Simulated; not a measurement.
## What moves the field gradients of BaBiO3?

Cell of run 1: a COD entry, atoms as given.

```cif
data_BaBiO3
_symmetry_space_group_name_H-M 'C2/m'
_symmetry_Int_Tables_number 12
_cell_length_a 10.6206
_cell_length_b 6.1322
_cell_length_c 6.1851
_cell_angle_alpha 90.000
_cell_angle_beta 125.388
_cell_angle_gamma 90.000
loop_
_atom_site_label
_atom_site_type_symbol
_atom_site_symmetry_multiplicity
_atom_site_Wyckoff_symbol
_atom_site_fract_x
_atom_site_fract_y
_atom_site_fract_z
Ba Ba 4 i 0.2490 0.0000 0.7456
Bi3 Bi 2 a 0.0000 0.0000 0.0000
Bi4 Bi 2 d 0.5000 0.0000 0.5000
O5 O 4 i 0.2611 0.0000 0.1947
O7 O 8 j 0.4645 0.7580 0.7022
```

One atom of each set is listed; the run and its k-mesh use a cell of 10 atoms with edges of 6.13, 6.13, 6.19 Å.

Relaxed positions (PBE, cell held):

Ba (0.2493, 0.0000, 0.7411)
Bi3 (0.0000, 0.0000, 0.0000)
Bi4 (0.5000, 0.0000, 0.5000)
O5 (0.2593, 0.0000, 0.1786)
O7 (0.4550, 0.7564, 0.6949)

All runs are DFT with the program (plane waves and PAW, scalar-relativistic unless spin–orbit coupling is named, Γ-centred meshes, Fermi–Dirac smearing where given) in this cell.

Run 1: PBE, atoms as given; 420 eV, 9×9×9 k-points, smearing 0.05 eV.
Run 2: PBE, atoms relaxed; 420 eV, 9×9×9 k-points, smearing 0.05 eV.
Run 3: r2SCAN, at the relaxed atoms; 500 eV, 9×9×9 k-points, smearing 0.05 eV.
Run 4: PBE with spin–orbit coupling, at the relaxed atoms; 420 eV, 9×9×9 k-points, smearing 0.05 eV.
Run 5: LDA, at the relaxed atoms; 420 eV, 9×9×9 k-points, smearing 0.05 eV.

| run | Ba V_zz (η) | Bi3 V_zz (η) | Bi4 V_zz (η) |
| --- | --- | --- | --- |
| 1 | -5.47 (0.57) | -1.08 (0.83) | -0.74 (0.35) |
| 2 | ? | ? | ? |
| 3 | -7.68 (0.63) | -1.81 (0.16) | -1.71 (0.03) |
| 4 | -7.38 (0.63) | -1.88 (0.33) | -1.53 (0.11) |
| 5 | -7.49 (0.61) | -1.96 (0.30) | -1.63 (0.03) |

V_zz in 10²¹ V/m²; 3 of the 5 sets of like atoms are followed.

Q: Estimate the row of run 2.

A: Ba: -7.39 (0.63); Bi3: -1.86 (0.26); Bi4: -1.62 (0.03). It lies nearest to run 5, from whose tensors on these sites it differs by 0.11 at most (largest principal value of the difference, on Ba). Taken one at a time, the positions of the atoms (as given or relaxed) move the tensors on these sites by up to 1.92 (largest principal value of the change, on Ba), the functional (between the two that differ most) by 0.29 (Ba), spin–orbit coupling by 0.19 (Bi4). On Bi4 V_xx and V_yy change places between runs (or their axes turn by over 50°), so η hides a larger change.

In runs 1, 2, 3, 4, 5 the gap is small for the k-mesh or the smearing, and small gradients can still move by 0.1 × 10²¹ V/m² or more. In run 1 the atoms aren't at the calculated equilibrium (largest force 0.41 eV/Å).

Run times: 5 timed runs behind this (inputs of 10 atoms) took 17 s to 2.6 min of wall time each (median 33 s), on 4 threads of Intel Xeon 6975P-C (Granite Rapids). Launch command: `dft run input.yaml --threads 4 --pin off --max-ram 10240MiB --backend cpu --events-out ev --progress --plain --runs-dir out`. The hosts were shared, and the program was a development build.
